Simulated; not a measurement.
# AlGaN₂: how the free axis answers a strain

AlGaN₂, P3m1, a = 3.147 Å, c = 5.096 Å. The structure is a Materials Project entry; whether it is the stable form wasn't checked. The program: PBEsol, PAW, 420 eV, Γ-centred 12×12×6 mesh on 4 atoms, Gaussian smearing 0.02 eV; no spin polarisation. Series: biaxial strain in the a-b plane, c and atoms relaxed; x is the strain in per cent. y is the change of c in per cent of 5.096 Å.

| x (%) | y (%) |
| --- | --- |
| -6.0 | ? |
| -4.0 | 2.03 |
| -2.0 | 1.02 |
| 0.0 | 0.00 |
| 2.0 | -1.05 |
| 4.0 | -2.15 |
| 6.0 | -3.35 |

Problem. Fit y = c1 x + c2 x² to the other rows, say what c1 measures, and predict the missing y.

Solution. Least squares on the rows shown. y = −0.5245 x − 0.005079 x². With no stress along c, c1 = −2C13/C33 = -0.524. At x = -6.0 the fit asked for gives 2.96 %. The run gave 3.03 %, so the fit is 0.07 % too low, 1.1 % of the span of the series, against an rms of 0.02 % on the fitted rows. The row lies outside the fitted range. With a term in x³ added, a fit to the same known rows predicts 3.07 %, a smaller miss on the other side.

Time and hardware: 14 of the runs behind this (inputs of 4 atoms) took 6.4 to 68 s of wall time each (median 11 s), on one thread of Arm Neoverse V2 or Intel Xeon Platinum 8488C (Sapphire Rapids). The hosts were shared with other jobs. The program was a development build.
